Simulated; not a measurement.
**ScF3: an axial (c/a) deformation path**

An exercise on one series of results from a longer session: the logs are not shown, and one member is left open.

Computed with an electronic-structure code (DFT LDA, scalar-relativistic, plane waves, PAW, unless a step's input says otherwise).

### The starting structure

Symmetry: R32, No. 155, trigonal system. Conventional cell: a = 5.667 Å, b = 5.667 Å, c = 7.018 Å, α = 90.00°, β = 90.00°, γ = 120.00°. Sc (site symmetry 32) is surrounded by 6 F at 2.54 Å. F (site symmetry 2) is surrounded by 4 F at 2.21 to 2.57 Å and 2 Sc at 2.54 Å.

As a file:

```cif
data_structure
_symmetry_space_group_name_H-M 'P 1'
_symmetry_Int_Tables_number 1
_cell_length_a 4.0220
_cell_length_b 4.0220
_cell_length_c 4.0220
_cell_angle_alpha 89.575
_cell_angle_beta 89.575
_cell_angle_gamma 89.575
_cell_volume 65.06
loop_
_atom_site_label
_atom_site_type_symbol
_atom_site_fract_x
_atom_site_fract_y
_atom_site_fract_z
_atom_site_occupancy
Sc1 Sc 0.00000 0.00000 0.00000 1
F1 F 0.50000 0.27500 0.72500 1
F2 F 0.72500 0.50000 0.27500 1
F3 F 0.27500 0.72500 0.50000 1
```

No relaxation comes first: the listed cell is the starting point.

### The reference cell

The reference gives a free energy of -4470.5178 eV, pressure -22.03 GPa, largest force 3.946 eV/Å and gap on the mesh 1.88 eV. It was computed beforehand with the settings of the runs below.

Set-up of the first run:

At fixed volume and fractional coordinates, lengths along (0.000, 0.000, 1.000) are scaled against those across it; ρ is that ratio over its starting value.

input.yaml reads:

```yaml
crystal:
  lattice:
    - [2.991145817, 1.7269388427, 2.0990597104]
    - [-2.991145817, 1.7269388427, 2.0990597104]
    - [0.0, -3.4538776853, 2.0990597104]
  atoms:
    - { symbol: Sc, position: [0.0, 0.0, 0.0] }
    - { symbol: F, position: [0.5, 0.275, 0.725] }
    - { symbol: F, position: [0.725, 0.5, 0.275] }
    - { symbol: F, position: [0.275, 0.725, 0.5] }
basis:
  ecutwfc: 420
kpoints:
  mp_grid: { grid: [6, 6, 6] }
hamiltonian:
  xc: lda
scf:
  occupations: { method: gaussian, width: 0.05 }
output:
  forces: true
  stress: true
  eigenvalues: true
```

Launch:

```
$ dft run input.yaml --threads 1 --pin off --max-ram 2560MiB --backend cpu --events-out ev --progress --plain --runs-dir out
```

Among the steps run: ρ = 0.850; Point ρ = 1.200; ρ = 0.920; At ρ = 1.100; At ρ = 0.960; ρ = 1.050; Point ρ = 0.800; Point ρ = 1.300.

One of the session's tables, all rows but one given; the rest of the session is left out.

It belongs to the step «The scan collected». Collected from the runs (energy zero: the undisturbed cell):

```
    ρ  ΔE (meV/atom)  pressure (GPa)  gap on the mesh (eV)
0.800          287.5           -21.5                  0.87
0.850          205.1           -21.9                  1.11
0.920           99.0           -22.2                  1.48
0.960           46.1           -22.1                  1.69
1.000            0.0           -22.0                  1.88
1.050          -47.4           -21.7                  2.08
1.100              ?               ?                     ?
1.200         -119.0           -20.1                  2.37
1.300         -109.0           -18.5                  2.38
```

Q: Estimate the row for ρ = 1.100 from the others.

Worked estimate for «ΔE (meV/atom)». A straight line through the neighbours (1.050, -47.4) and (1.200, -119.0) gives -47.4 + (-119.0 + 47.4) × (1.100 − 1.050) / (1.200 − 1.050) = -71.3; a parabola fitted to 4 rows on both sides gives -82.8.

**Answer.** ΔE (meV/atom): -83.0; pressure (GPa): -21.3; gap on the mesh (eV): 2.24. In «ΔE (meV/atom)» the line misses by +11.7 and the parabola by +0.2.

Timing: 9 of the runs behind this (LDA single point; inputs of 4 atoms) took 3.4 to 4.7 s of wall time each (median 3.5 s), on one thread of Arm Neoverse V2. The hosts were shared, so the times are rough. The program was a development build.
